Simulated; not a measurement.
Zr6Si6SeO23: frames of a relaxation, Se_O, charge +0, atoms relaxed at the host's cell

Computed with a plane-wave PAW code (scalar-relativistic, PAW set soft_2): PBEsol, no spin polarisation, 420 eV cutoff, k-mesh 2×2×2.

Positions in Å and forces in eV/Å; free energies count from the last frame.

```
36
Lattice="-6.616 0.000 0.000 0.000 6.616 0.000 3.308 -3.308 -8.965" Properties=species:S:1:pos:R:3:forces:R:3 pbc="T T T" step=1 dE=7.495eV
Zr    0.000    0.000   -5.977    0.000   -0.170    0.078
Zr   -3.308    3.308   -2.988    0.000    0.025   -0.087
Zr    3.308   -3.308   -8.965    0.000    4.230   -5.952
Zr    0.000    3.308   -4.483    0.000    0.074    0.140
Zr   -3.308    0.000   -1.494    0.000    0.031   -0.105
Zr   -3.308    0.000   -7.471    0.000  -11.338   -2.854
Si   -3.308    3.308   -5.977    0.000   23.384   20.351
Si    0.000    0.000   -2.988    0.000    0.003    0.118
Si    0.000    0.000   -8.965    0.000   -0.032   -0.050
Si   -3.308    0.000   -4.483    0.000   -0.140    0.228
Si    0.000    3.308   -1.494    0.000   -0.301   -0.010
Si    0.000    3.308   -7.471    0.000    0.182   -0.055
Se   -3.308    2.088   -7.059    0.000  -17.464  -12.517
O     0.000   -1.220   -4.070    0.000    0.018   -0.028
O    -3.308    2.088   -1.082    0.000   -0.003    0.055
O    -2.088    0.000   -5.565    0.150   -0.118    0.193
O    -5.396    3.308   -2.576   -0.009    0.025    0.056
O     1.220    3.308   -8.553   -0.289    0.058   -0.050
O    -4.528    0.000   -5.565   -0.150   -0.118    0.193
O    -1.220    3.308   -2.576    0.009    0.025    0.056
O    -1.220    3.308   -8.553    0.289    0.058   -0.050
O     0.000    1.220   -4.070    0.000   -0.001   -0.033
O    -3.308    4.528   -1.082    0.000    0.008    0.059
O    -3.308   -2.088   -7.059    0.000    0.939    0.362
O    -4.528    3.308   -4.895   -0.348    0.374    0.587
O    -1.220    0.000   -1.907   -0.120   -0.068   -0.126
O    -1.220    0.000   -7.883    0.133    0.017   -0.025
O    -3.308    1.220   -3.401    0.000   -0.014   -0.071
O     0.000    4.528   -0.412    0.000   -0.172   -0.560
O     0.000   -2.088   -6.389    0.000   -0.027   -0.065
O    -3.308   -1.220   -3.401    0.000    0.027   -0.044
O     0.000    2.088   -0.412    0.000    0.223   -0.153
O     0.000    2.088   -6.389    0.000   -0.056   -0.077
O    -5.396    0.000   -1.907    0.120   -0.068   -0.126
O     1.220    0.000   -7.883   -0.133    0.017   -0.025
O    -2.088    3.308   -4.895    0.348    0.374    0.587
```

```
36
Lattice="-6.616 0.000 0.000 0.000 6.616 0.000 3.308 -3.308 -8.965" Properties=species:S:1:pos:R:3:forces:R:3 pbc="T T T" step=3 dE=0.312eV
Zr    0.000   -0.010   -5.996    0.000    0.079    0.010
Zr   -3.308    3.306   -2.912    0.000   -0.021    0.072
Zr    3.308   -3.268   -9.102    0.000   -0.399   -0.429
Zr    0.000    3.334   -4.469    0.000   -0.174   -0.193
Zr   -3.308   -0.004   -1.506    0.000   -0.057   -0.195
Zr   -3.308   -0.243   -7.564    0.000   -0.290   -0.265
Si   -3.308    3.558   -5.722    0.000    1.553    0.874
Si    0.000    0.014   -3.041    0.000   -0.034   -0.239
Si    0.000   -0.033   -8.969    0.000    0.095    0.388
Si   -3.308   -0.048   -4.473    0.000    0.436   -0.460
Si    0.000    3.309   -1.528    0.000    0.642   -0.078
Si    0.000    3.323   -7.509    0.000   -0.142    0.287
Se   -3.308    2.016   -7.001    0.000   -1.059   -0.238
O     0.000   -1.211   -4.106    0.000    0.113    0.367
O    -3.308    2.069   -1.096    0.000    0.220   -0.037
O    -2.078   -0.111   -5.545    0.176   -0.178    0.227
O    -5.391    3.302   -2.585   -0.422   -0.163    0.520
O     1.214    3.348   -8.601    0.057    0.111   -0.208
O    -4.538   -0.111   -5.545   -0.176   -0.178    0.227
O    -1.225    3.302   -2.585    0.422   -0.163    0.520
O    -1.214    3.348   -8.601   -0.057    0.111   -0.208
O     0.000    1.240   -4.110    0.000   -0.054    0.109
O    -3.308    4.523   -1.055    0.000   -0.203    0.128
O    -3.308   -2.075   -7.001    0.000   -0.446    0.230
O    -4.557    3.489   -4.727    0.420    0.224   -0.364
O    -1.224    0.010   -1.966   -0.004   -0.021   -0.002
O    -1.215   -0.071   -7.894    0.032   -0.033   -0.213
O    -3.308    1.211   -3.426    0.000    0.156   -0.111
O     0.000    4.516   -0.459    0.000    0.009   -0.399
O     0.000   -2.091   -6.408    0.000   -0.154    0.076
O    -3.308   -1.232   -3.355    0.000    0.182    0.273
O     0.000    2.073   -0.477    0.000   -0.266   -0.148
O     0.000    2.099   -6.424    0.000   -0.064    0.058
O    -5.393    0.010   -1.966    0.004   -0.021   -0.002
O     1.215   -0.071   -7.894   -0.032   -0.033   -0.213
O    -2.059    3.489   -4.727   -0.420    0.224   -0.364
```

```
36
Lattice="-6.616 0.000 0.000 0.000 6.616 0.000 3.308 -3.308 -8.965" Properties=species:S:1:pos:R:3:forces:R:3 pbc="T T T" step=9 dE=0.000eV
Zr    0.000   -0.057   -5.979    0.000    0.005   -0.002
Zr   -3.308    3.372   -2.922    0.000    0.000   -0.007
Zr    3.308   -3.349   -9.072    0.000   -0.008    0.001
Zr    0.000    3.315   -4.482    0.000   -0.002   -0.004
Zr   -3.308    0.027   -1.508    0.000   -0.002    0.001
Zr   -3.308   -0.217   -7.628    0.000   -0.002    0.004
Si   -3.308    3.759   -5.732    0.000   -0.010   -0.008
Si    0.000    0.001   -3.025    0.000   -0.005    0.004
Si    0.000   -0.029   -8.968    0.000   -0.002   -0.002
Si   -3.308    0.007   -4.494    0.000   -0.005   -0.007
Si    0.000    3.270   -1.545    0.000    0.015    0.000
Si    0.000    3.274   -7.500    0.000    0.005    0.000
Se   -3.308    1.982   -6.811    0.000    0.010   -0.008
O     0.000   -1.239   -4.057    0.000    0.005    0.003
O    -3.308    2.093   -1.117    0.000    0.002    0.001
O    -2.062   -0.224   -5.523    0.003   -0.007    0.001
O    -5.393    3.249   -2.585    0.002   -0.004    0.000
O     1.214    3.321   -8.596    0.005    0.000    0.000
O    -4.555   -0.224   -5.523   -0.003   -0.007    0.001
O    -1.224    3.249   -2.585   -0.002   -0.004    0.000
O    -1.214    3.321   -8.596   -0.005    0.000    0.000
O     0.000    1.215   -4.110    0.000    0.002   -0.001
O    -3.308    4.530   -1.045    0.000    0.002   -0.002
O    -3.308   -2.092   -7.137    0.000    0.007    0.004
O    -4.556    3.663   -4.743    0.006    0.007    0.002
O    -1.223    0.002   -1.949    0.001    0.000    0.000
O    -1.217   -0.085   -7.906   -0.004    0.002    0.000
O    -3.308    1.305   -3.506    0.000    0.003   -0.004
O     0.000    4.485   -0.483    0.000    0.001    0.018
O     0.000   -2.136   -6.402    0.000   -0.003   -0.001
O    -3.308   -1.134   -3.302    0.000   -0.006    0.008
O     0.000    2.021   -0.507    0.000   -0.006   -0.004
O     0.000    2.057   -6.405    0.000   -0.002    0.002
O    -5.393    0.002   -1.949   -0.001    0.000    0.000
O     1.217   -0.085   -7.906    0.004    0.002    0.000
O    -2.060    3.663   -4.743   -0.006    0.007    0.002
```

Timing: 4 timed runs behind this (inputs of 12 to 36 atoms) needed 2.4 to 43 s of wall time each, on 8 threads of Arm Neoverse V1. For example: PBEsol single point (36 atoms), 2.4 s; PBEsol cell relaxation (12 atoms), 16 s; PBEsol relaxation (36 atoms), 43 s. Launch command: `dft run input.yaml --threads 8 --pin off --max-ram 16384MiB --backend cpu --events-out ev --progress --plain --runs-dir out`. This isn't a like-for-like benchmark. The machines were shared with other jobs. The program was a development build.
